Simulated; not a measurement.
# How FePt3 converges under other mixers and occupations, part 2 of 2

Wanted: the cost and the effect of other mixers, smearings and limits on one cell of FePt3. We look at FePt3: its deposited structure (space group Pm-3m), with 4 atoms per cell. Source: COD entry 9013737, which need not be the ambient phase.

DFT PBE, PAW, plane waves, scalar-relativistic. Earlier steps stand in the parts before.

## 5. Direct minimisation

Contents of input.yaml:

```yaml
crystal:
  lattice:
    - [3.864, 0.0, 0.0]
    - [0.0, 3.864, 0.0]
    - [0.0, 0.0, 3.864]
  atoms:
    - { symbol: Fe, position: [0.0, 0.0, 0.0], spin: 4.0 }
    - { symbol: Pt, position: [0.0, 0.5, 0.5] }
    - { symbol: Pt, position: [0.5, 0.0, 0.5] }
    - { symbol: Pt, position: [0.5, 0.5, 0.0] }
magnetization:
  spin_polarized: true
hamiltonian:
  xc: pbe
  pseudopotentials: { kind: paw }
basis:
  ecutwfc: 420
kpoints:
  mp_grid: { grid: [7, 7, 7] }
scf:
  occupations: { method: fermi_dirac, width: 0.1 }
  lower_state_search: "off"
  algorithm: direct_min
  max_iter: 150
output:
  forces: true
  stress: true
```

Run with:

```bash
$ dft run input.yaml --threads 2 --pin off --max-ram 5120MiB --backend cpu --events-out ev --progress --plain --runs-dir out
```

Standard output (excerpt; [...] marks lines left out):

```text
[... 22 lines as in an earlier run ...]
Starting moments: Σ|m| = 4 μB on 1 of 4 sites
[... 2 lines as in an earlier run ...]
[...]
SCF iter   1: F=—  HF=-42053.775867 eV  |F-HF|=—  |Δ(HF+E_count)|=         —  Δρ=2.28e-1 (↑6.28e-2 ↓2.28e-1)  dr2=5.09e1  dr2_m=6.62e0  M=2.175 μB ∫|m|=2.244 μB  β_m=0.30  ethr=7.26e-2  ⟨swp⟩=2.0  Hψ=8556  notcnv=0
[...]
[... 1 line as in an earlier run ...]
[...]
spin-set hold released at iteration 11 (site moments contracting): the magnetisation degrees of freedom join the quasi-Newton model from the next iteration; the mixer history was flushed
[...]
SCF iter  16: F=-42050.309085 eV  HF=-42050.309085 eV  |F-HF|=1.75e-9  |Δ(HF+E_count)|=   2.50e-7  Δρ=2.71e-6 (↑2.71e-6 ↓2.30e-6)  dr2=3.27e-9  dr2_m=2.47e-9  M=4.161 μB ∫|m|=4.352 μB  ethr=9.33e-10  ⟨swp⟩=3.9  Hψ=4161  notcnv=0
[...]
this state was not tested for a lower state beside it, because a direct minimisation reached the state, and no test of it is asked (direct_minimisation; see scf.lower_state_search)
SCF converged after 16 iterations
Magnetization: 4.1607 μB (37.0803 up, 32.9197 down)
Absolute magnetization: 4.3530 μB (∫|ρ↑−ρ↓|, with the PAW one-centre terms)
Spin contamination: 0.1394 ħ² per cell (⟨S²⟩ above its minimum at these occupations)
Per-site moments (μB) at R_I (Å): [(3.211903412249772, 1.127057498533238), (0.3373605697191885, 1.127057498533238), (0.3373605697191887, 1.127057498533238), (0.3373605697191888, 1.127057498533238)]
Free energy (F): -42050.309085 eV
[...]
E sigma→0 (E₀):  -42050.231883 eV
Entropy (-TS):   -0.154404 eV (-38.601 meV/atom)
Fermi energy:    22.315589 eV
[... 31 lines left out: energy terms, forces, stress, bands ...]
```

Wall time 16 s (2 threads of Arm Neoverse V1, shared host); peak memory 0.55 GiB.

It takes 16 iterations (default 17). Against the default run: the same free energy.

## 6. Cutoff 250 eV

input.yaml: that of step 5 with these lines changed.

```diff
@@ -16,3 +16,3 @@
 basis:
-  ecutwfc: 420
+  ecutwfc: 250
 kpoints:
@@ -22,4 +22,3 @@
   lower_state_search: "off"
-  algorithm: direct_min
-  max_iter: 150
+  max_iter: 50
 output:
```

Run with:

```bash
$ dft run input.yaml --threads 2 --pin off --max-ram 5120MiB --backend cpu --events-out ev --progress --plain --runs-dir out
```

Standard output (excerpt; [...] marks lines left out):

```text
Warning: basis.ecutwfc = 250 eV is below the records' recommended 420 eV, and the density's cutoff is lower with it unless basis.ecutrho_ratio is high enough to keep the records' density cutoff: compare with a run at a higher cutoff
[... 10 lines as in an earlier run ...]
Basis set: ecut = 250 eV, 485 PW (Γ), exchange–correlation on 40×40×40 points (8 copies of the dense FFT grid, shifted against one another)
[... 11 lines as in an earlier run ...]
Starting moments: Σ|m| = 4 μB on 1 of 4 sites
[... 2 lines as in an earlier run ...]
SCF iter   1: F=—  HF=-42047.187151 eV  |F-HF|=—  |Δ(HF+E_count)|=         —  Δρ=2.07e-1 (↑6.69e-2 ↓2.07e-1)  dr2=4.57e1  dr2_m=5.40e0  M=2.271 μB ∫|m|=2.390 μB  β_m=0.30  ethr=3.10e-3  ⟨swp⟩=4.7  Hψ=5486  notcnv=0  defer=7
[...]
[... 1 line as in an earlier run ...]
[...]
[... 1 line as in an earlier run ...]
[...]
SCF iter  15: F=-42043.291656 eV  HF=-42043.291656 eV  |F-HF|=3.32e-9  |Δ(HF+E_count)|=   1.96e-7  Δρ=5.83e-6 (↑2.69e-6 ↓5.83e-6)  dr2=7.83e-9  dr2_m=5.46e-9  M=4.054 μB ∫|m|=4.246 μB  ethr=1.43e-10  ⟨swp⟩=2.0  Hψ=5103  notcnv=0
[...]
SCF converged after 15 iterations
Magnetization: 4.0543 μB (37.0271 up, 32.9729 down)
Absolute magnetization: 4.2463 μB (∫|ρ↑−ρ↓|, with the PAW one-centre terms)
Spin contamination: 0.1482 ħ² per cell (⟨S²⟩ above its minimum at these occupations)
Per-site moments (μB) at R_I (Å): [(3.2012356378437308, 1.127057498533238), (0.3082372163965766, 1.127057498533238), (0.30823721639657675, 1.127057498533238), (0.3082372163965774, 1.127057498533238)]
Free energy (F): -42043.291656 eV
[...]
E sigma→0 (E₀):  -42043.212862 eV
Entropy (-TS):   -0.157588 eV (-39.397 meV/atom)
Fermi energy:    22.304247 eV
[...]
--- Forces (eV/Å), atoms counted from 1 ---
  atom   1  Fe    -0.00000000     0.00000000     0.00000000
  atom   2  Pt     0.00000000     0.00000000     0.00000000
  atom   3  Pt     0.00000000    -0.00000000     0.00000000
  atom   4  Pt     0.00000000     0.00000000     0.00000000
[...]
--- Stress (GPa, compression-positive) ---
       19.187033       0.000000       0.000000
       -0.000000      19.187033       0.000000
        0.000000       0.000000      19.187033
  P = ⅓ Tr σ = 19.1870 GPa (191.870 kbar)
```

Run time: 2.5 s. Hardware: 2 threads of Arm Neoverse V1, shared host; peak memory 0.3 GiB.

Compared with step 2: free energy shifted by +1754 meV/atom, so these numbers say nothing of the material, pressure 19.2 GPa against 9.2; 15 iterations in place of 17.

The setting is a deliberately weak one: read the shift, not the values.

## 7. Fermi–Dirac width 0.0005 eV, no switch to direct minimisation

input.yaml: that of step 6 with these lines changed.

```diff
@@ -16,3 +16,3 @@
 basis:
-  ecutwfc: 250
+  ecutwfc: 420
 kpoints:
@@ -20,5 +20,7 @@
 scf:
-  occupations: { method: fermi_dirac, width: 0.1 }
+  occupations: { method: fermi_dirac, width: 0.0005 }
   lower_state_search: "off"
+  algorithm: density_mixing
   max_iter: 50
+  mixing: {}
 output:
```

Run with:

```bash
$ dft run input.yaml --threads 2 --pin off --max-ram 5120MiB --backend cpu --events-out ev --progress --plain --runs-dir out
```

Standard output (excerpt; [...] marks lines left out):

```text
[... 22 lines as in an earlier run ...]
Starting moments: Σ|m| = 4 μB on 1 of 4 sites
[... 2 lines as in an earlier run ...]
SCF iter   1: F=—  HF=-42053.728786 eV  |F-HF|=—  |Δ(HF+E_count)|=         —  Δρ=2.19e-1 (↑6.12e-2 ↓2.19e-1)  dr2=4.83e1  dr2_m=5.84e0  M=2.216 μB ∫|m|=2.333 μB  β_m=0.30  ethr=3.10e-3  ⟨swp⟩=5.4  Hψ=6039  notcnv=0
[...]
[... 1 line as in an earlier run ...]
[...]
spin=Collinear: Resta preconditioning applied to the charge; magnetization (m = ρ↑ − ρ↓) channel mixes plain (no charge-response kernel on spin).
[...]
spin-set hold released at iteration 8 (the charge has settled, or the pull on large starting moments outlasts its swing): the magnetisation degrees of freedom join the quasi-Newton model from the next iteration; the mixer history was flushed
[...]
Magnetization: 4.4840 μB (37.2420 up, 32.7580 down)
Absolute magnetization: 4.6729 μB (∫|ρ↑−ρ↓|, with the PAW one-centre terms)
Spin contamination: 0.1007 ħ² per cell (⟨S²⟩ above its minimum at these occupations)
Per-site moments (μB) at R_I (Å): [(3.271663770641454, 1.127057498533238), (0.4250255793212408, 1.127057498533238), (0.42502557932124024, 1.127057498533238), (0.4250255793212408, 1.127057498533238)]
Free energy (F): -42050.223140 eV
[...]
E sigma→0 (E₀):  -42050.223134 eV
Entropy (-TS):   -0.000012 eV (-0.003 meV/atom)
Fermi energy:    22.316002 eV
[...]
--- Forces (eV/Å), atoms counted from 1 ---
  atom   1  Fe    -0.00000000     0.00000000    -0.00000000
  atom   2  Pt     0.00000000    -0.00000000     0.00000000
  atom   3  Pt     0.00000000    -0.00000000     0.00000000
  atom   4  Pt     0.00000000    -0.00000000     0.00000000
[...]
--- Stress (GPa, compression-positive) ---
        9.670552      -0.000000      -0.000000
       -0.000000       9.670552       0.000000
       -0.000000       0.000000       9.670552
  P = ⅓ Tr σ = 9.6706 GPa (96.706 kbar)
```

It took 6.5 s on 2 threads of Arm Neoverse V1, shared host; peak memory 0.37 GiB.

It takes 24 iterations (default 17). Against the default run: free energy shifted by +21.5 meV/atom, zero-width estimate shifted by +2.2 meV/atom, pressure 9.7 GPa against 9.2, moments Fe1 3.27, Pt2 0.43, Pt3 0.43, Pt4 0.43 μB against Fe1 3.21, Pt2 0.34, Pt3 0.34, Pt4 0.34.

## 8. Comparison

| step | settings | iterations | time | against the default run |
| --- | --- | --- | --- | --- |
| 2 | default SCF settings | 17 | 6.7 s | reference |
| 3 | Broyden, β 0.5, preconditioner LDOS | 17 | 5.7 s | the same free energy |
| 4 | tetrahedron occupations | 17 | 5 s | free energy shifted by +16.2 meV/atom, zero-width estimate shifted by -3.1 meV/atom, pressure 9.1 GPa against 9.2 |
| 5 | direct minimisation | 16 | 16 s | the same free energy |
| 6 | cutoff 250 eV | 15 | 2.5 s | free energy shifted by +1754 meV/atom, so these numbers say nothing of the material, pressure 19.2 GPa against 9.2 |
| 7 | Fermi–Dirac width 0.0005 eV, no switch to direct minimisation | 24 | 6.5 s | free energy shifted by +21.5 meV/atom, zero-width estimate shifted by +2.2 meV/atom, pressure 9.7 GPa against 9.2, moments Fe1 3.27, Pt2 0.43, Pt3 0.43, Pt4 0.43 μB against Fe1 3.21, Pt2 0.34, Pt3 0.34, Pt4 0.34 |

Decimal logarithm of the largest residual (eV) by iteration, counted through all cycles of a run:

| iteration | step 2 | step 3 | step 4 | step 5 | step 6 | step 7 |
| --- | --- | --- | --- | --- | --- | --- |
| 1 | 1.7 | 1.7 | 1.7 | 1.7 | 1.7 | 1.7 |
| 2 | 1.4 | 0.9 | 1.4 | 1.4 | 1.2 | 1.4 |
| 3 | 0.3 | -0.1 | 0.4 | 0.2 | 0.2 | 0.4 |
| 4 | 1.2 | -1.4 | 1.4 | 1.1 | 0.1 | 1.3 |
| 5 | 0.5 | -1.0 | 0.5 | 0.4 | 0.2 | 0.5 |
| 7 | -1.1 | -0.8 | -1.2 | -1.8 | -1.0 | -1.4 |
| 9 | -0.5 | -3.0 | -1.5 | -1.4 | -0.7 | -0.3 |
| 11 | -2.6 | -3.7 | -3.2 | -2.1 | -3.3 | -1.1 |
| 14 | -4.7 | -6.0 | -4.3 | -3.5 | -5.3 | -1.8 |
| 16 | -6.4 | -7.4 | -6.6 | -8.5 | - | -2.8 |
| 18 | - | - | - | - | - | -3.3 |
| 20 | - | - | - | - | - | -3.9 |
| 22 | - | - | - | - | - | -5.0 |
| 24 | - | - | - | - | - | -8.8 |

## 9. Outcome

The summary covers parts 1 to 2.

```
                                                                                             quantity                                                                                                                               value
                                                                                          default run  17 iterations, ferromagnetic, site moments Fe1 3.21, Pt2 0.34, Pt3 0.34, Pt4 0.34 μB, total 4.16 μB per cell, no gap on the k-mesh
fewest iterations to that state among the runs shown (an iteration of direct minimisation costs more)                                                                                                            16 (direct minimisation)
                                                                                most iterations to it                                                                                            17 (Broyden, β 0.5, preconditioner LDOS)
                                          runs that end in another state, among changes of path alone                                                                                                                                   0
                               largest shift of the free energy by occupations, cutoff, mesh or field                                                                                                      +1754 meV/atom (cutoff 250 eV)
```

In words: 3 runs solve the same problem and reach the default's state, in 16 to 17 iterations: there the settings change the path, not the answer. Occupations, cutoff, mesh and fields change the problem that is solved, not just the path; the largest shift here is that of “cutoff 250 eV”. The cell holds one magnetic atom, so only a ferromagnet fits; an antiferromagnetic order, which needs a larger cell, may be the real ground state. Other settings tried on this cell gave no result: linear mixing, β 0.5, no preconditioner (not converged after 50 iterations, cycles); linear mixing, β 0.7, no preconditioner (not converged after 50 iterations, cycles); 1 band beyond the filled ones (input refused); linear mixing, β 0.9, no preconditioner (not converged after 50 iterations, cycles); linear mixing, β 1.0, Kerker (not converged after 50 iterations, cycles). Counts include iterations that the program adds to test a close, so a difference of one or two ranks nothing. The starting density is a sum of atomic densities.
